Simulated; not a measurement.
The system is YSb.

```
Sb Y
1.0
     0.00000    3.09500    3.09500
     3.09500    0.00000    3.09500
     3.09500    3.09500    0.00000
Sb Y
1 1
Direct
  0.00000 0.00000 0.00000
  0.50000 0.50000 0.50000
```

* Program: an electronic-structure code
* Task: relaxation of cell and atoms
* Functional: LDA
* Potentials or basis: all-electron LAPW, scalar-relativistic
* Basis error allowed: 0.001 eV/atom
* k mesh: 8 × 8 × 8
* Occupations: fermi-dirac, width 0.05 eV
* Spin: no spin polarisation

At the start: volume 29.65 Å³/atom.

**Question.** How do energy, volume and symmetry change on relaxing?

**Answer.** Over 5 steps the energy falls by 22.9 meV/atom and the volume is 27.85 Å³/atom (-6.1 %); space group Fm-3m (No. 225, to 0.05 Å).

Step by step:
```tsv
step	energy change (eV)	largest force (eV/Å)	volume (Å³)
1	0.0000	0.0000	59.29
2	-0.0144	0.0000	52.96
3	-0.0456	0.0000	55.94
4	-0.0459	0.0000	55.70
5	-0.0459	0.0000	55.70
```

Final structure:
```xyz
2
Lattice="0.0000 3.0311 3.0311 3.0311 0.0000 3.0311 3.0311 3.0311 0.0000" Properties=species:S:1:pos:R:3 pbc="T T T"
Sb    0.0000    0.0000    0.0000
Y     3.0311    3.0311    3.0311
```

The LDA cell relaxation behind this (2 atoms in its input) took 22 s of wall time on one thread of Intel Xeon Platinum 8375C (Ice Lake), with a peak memory of 0.33 GiB. The host was shared, so the time is rough. The program was a development build.
